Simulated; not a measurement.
Sn2Ir: a prediction, then the measurements

Method: DFT PBE, scalar-relativistic, plane waves, PAW.

Plane waves to 420 eV, a k mesh through Γ of 12×12×12 on the computed 3-atom cell and Gaussian smearing (0.10 eV); no spin polarisation.

Relaxed structure:

```cif
data_structure
_symmetry_space_group_name_H-M 'Fm-3m'
_symmetry_Int_Tables_number 225
_cell_length_a 6.4359
_cell_length_b 6.4359
_cell_length_c 6.4359
_cell_angle_alpha 90.000
_cell_angle_beta 90.000
_cell_angle_gamma 90.000
_cell_volume 266.58
loop_
_atom_site_label
_atom_site_type_symbol
_atom_site_symmetry_multiplicity
_atom_site_Wyckoff_symbol
_atom_site_fract_x
_atom_site_fract_y
_atom_site_fract_z
_atom_site_occupancy
Sn1 Sn 8 c 0.25000 0.75000 0.75000 1
Ir1 Ir 4 a 0.00000 0.00000 0.00000 1
```

```json
{"Space group": "Fm-3m (No. 225)", "Volume per atom": "22.22 Å³", "Formation energy from the elements' standard states (uncorrected)": "-0.266 eV/atom", "Kohn–Sham band gap": "none (metal)", "Density of states at the Fermi level": "1.5 states/eV per cell", "Orbital (Löwdin) character within 0.5 eV of the Fermi level": "Sn 5p 50 %, Ir 5d 33 %, Sn 5s 9 %, unprojected 5 %", "Bulk modulus": "110 GPa", "Its pressure derivative": "5.1", "Bader charge by site (e)": "Sn (2 in the cell) 0.65, Ir (1 in the cell) -1.29"}
```

Spin-orbit coupling is left out, which matters for the bands of heavy elements.

**Against measurements.**

A measured lattice constant a of Sn2Ir is 6.338 Å (a printed reference work (data compilation)); the calculated 6.436 Å exceeds it by 1.5 %. The calculation is for 0 K without zero-point motion.

It was relaxed from a cell as deposited in COD. Löwdin shares on free-atom orbitals overweight diffuse shells.

Wall-clock times with 3 atoms in the input, where recorded: PBE cell relaxation, 7.9 s; PBE single point, 27 s. They ran on one thread of Intel Xeon 6975P-C (Granite Rapids). Launch command: `dft run input.yaml --threads 1 --pin off --max-ram 2560MiB --backend cpu --events-out ev --progress --plain --runs-dir out`. The times give a sense of scale, and aren't a controlled comparison. The hosts were shared, and the program was a development build.
